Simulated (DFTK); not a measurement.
Crystal: PbO (Litharge).

```
CELL_PARAMETERS angstrom
3.99000 0.00000 0.00000
0.00000 3.99000 0.00000
0.00000 0.00000 5.01000
ATOMIC_POSITIONS crystal
Pb 0.50000 0.00000 0.76000
Pb 0.00000 0.50000 0.24000
O 0.50000 0.50000 0.00000
O 0.00000 0.00000 0.00000
```

Program: DFTK 0.8.2. Alike in all runs: task band structure; potentials or basis SG15 1.2 (PBE); no spin polarisation; cell as given; k mesh 5 × 5 × 4; cutoff (eV) 1225; smearing fermi-dirac 0.05 eV.

Problem. Order these runs on this cell by their pressure, lowest first.
A. level WC
B. level LDA
C. level PBE
D. level RPBE

Solution. B (-3.1 GPa), A (-0.5 GPa), C (3.3 GPa), D (5.9 GPa).

Caveats: the potentials were made for another functional, which shifts forces and pressure (some runs).

Cost: 4 timed runs behind this (inputs of 4 atoms) needed 3.3 to 3.4 min of wall time each, on one thread of Intel Xeon 6975P-C (Granite Rapids). The hosts were shared with other jobs, which can slow a run.
